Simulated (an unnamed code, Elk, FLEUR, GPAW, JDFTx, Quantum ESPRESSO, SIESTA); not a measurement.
# One calculation of InP, 8 ways

```
In P
1.0
     0.00000    2.93050    2.93050
     2.93050    0.00000    2.93050
     2.93050    2.93050    0.00000
In P
1 1
Direct
  0.00000 0.00000 0.00000
  0.75000 0.75000 0.75000
```

Alike in all runs: task band structure; functional PBEsol; k mesh 8 × 8 × 8; occupations fermi-dirac, width 0.05 eV; no spin polarisation; no spin-orbit coupling. Pressure is positive in compression and, in plane waves, holds the error of the finite cutoff, which the unnamed code's Pulay term estimates and takes out. Gaps are the smaller of the mesh's and the band path's.

```csv
program and potentials,plane-wave cutoff (eV),notes,band gap (eV),pressure (GPa)
"unnamed code, PAW datasets made for the crystal",240,-,0.61,0.60
"SIESTA, files PseudoDojo sr-pbesol-0.4.1-standard, DZP (energy shift 0.003 Ry; two zetas on semicore shells)",-,atomic basis,0.77,1.00
"Elk, all-electron APW+lo",-,-,0.61,-
"Quantum ESPRESSO, PseudoDojo 0.4.1 SR PBEsol standard",952,-,?,?
"JDFTx, PseudoDojo-SR-PBEsol-0.4.1-standard with smoothed tails",952,-,0.61,-
"unnamed code, all-electron LAPW, scalar-relativistic",-,-,0.61,0.60
"GPAW, PAW data sets generated for this functional",600,-,0.61,0.36
"FLEUR, all-electron, FLAPW",-,-,0.61,-
```

Task: Estimate from the other rows what the run with Quantum ESPRESSO, PseudoDojo 0.4.1 SR PBEsol standard gave.

Result: Band gap 0.61 eV; pressure 0.70 GPa. The other rows, which needn't bracket it: band gap 0.61 to 0.77; pressure 0.36 to 1.00.

Cost: 8 timed runs behind this (inputs of 2 atoms), on 1 to 4 threads of Arm Neoverse V1 or Intel Xeon Platinum 8259CL (Skylake/Cascade Lake). Of these: PBEsol band structure in the unnamed code (2 runs), 17 to 20 s each on one thread. Each time covers all that its run computed. The hosts were shared, so the times are rough. The unnamed code was a development build. Quantum ESPRESSO was version 7.5.
